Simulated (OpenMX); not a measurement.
Write the native input for OpenMX 3.8.5 that does the following.

* Task: single point
* Functional: PBE
* Potentials or basis: OpenMX 2013 PBE set, W7.0-s3p2d2f1, B7.0-s2p2d1, grid cutoff 400 Ry
* k mesh: 11 × 11 × 9
* Occupations: fermi-dirac, width 0.05 eV
* Spin: no spin polarisation
* Mixing scheme: rmm-diisk
* SCF threshold: 1e-08 Ha
* Solver: band
* Max SCF cycles: 100

The system is B2W.

```
W B
1.0
     3.02000    0.00000    0.00000
    -1.51000    2.61540    0.00000
     0.00000    0.00000    3.05000
W B
1 2
Direct
  0.00000 0.00000 0.00000
  0.66667 0.33333 0.50000
  0.33333 0.66667 0.50000
```

The input as run:

B2W.dat

```
System.CurrrentDirectory             ./
System.Name                          B2W
DATA.PATH                            ./DFT_DATA13
level.of.stdout                      1
level.of.fileout                     0
Species.Number                       2
<Definition.of.Atomic.Species
  W   W7.0-s3p2d2f1          W_PBE13
  B   B7.0-s2p2d1            B_PBE13
Definition.of.Atomic.Species>

Atoms.Number                         3
Atoms.SpeciesAndCoordinates.Unit     FRAC
<Atoms.SpeciesAndCoordinates
    1  W     0.0000000000    0.0000000000    0.0000000000   6.000  6.000
    2  B     0.6666666667    0.3333333333    0.5000000000   1.500  1.500
    3  B     0.3333333333    0.6666666667    0.5000000000   1.500  1.500
Atoms.SpeciesAndCoordinates>

Atoms.UnitVectors.Unit               Ang
<Atoms.UnitVectors
     3.0200000000    0.0000000000    0.0000000000
    -1.5100000000    2.6153967194    0.0000000000
     0.0000000000    0.0000000000    3.0500000000
Atoms.UnitVectors>

scf.XcType                           GGA-PBE
scf.SpinPolarization                 off
scf.ElectronicTemperature            580.226
scf.energycutoff                     400.0
scf.maxIter                          100
scf.EigenvalueSolver                 band
scf.Kgrid                            11 11 9
scf.Mixing.Type                      rmm-diisk
scf.Init.Mixing.Weight               0.05
scf.Min.Mixing.Weight                0.001
scf.Max.Mixing.Weight                0.3
scf.Mixing.History                   25
scf.Mixing.StartPulay                8
scf.criterion                        1.0e-8
scf.stress.tensor                    on
MD.Type                              nomd
```

Potentials or basis: OpenMX 2013 PBE set, W7.0-s3p2d2f1, B7.0-s2p2d1, grid cutoff 400 Ry.

Command:

```console
$ openmx B2W.dat -nt 1 > B2W.std
```

Results of the run:

```yaml
Pressure: 37.3 GPa
Largest_force: 0.005 eV/Å
Band_gap_on_the_k_mesh: none (metal or under the smearing width)
```

Caveat: the pressure on the cell as given is tens of GPa; the basis of atomic orbitals isn't converged, which shifts pressures, moduli and gaps.

It took 10 min on 1 thread of Intel(R) Xeon(R) 6975P-C (Granite Rapids), with other jobs on the host, peak memory 1.2 GiB.
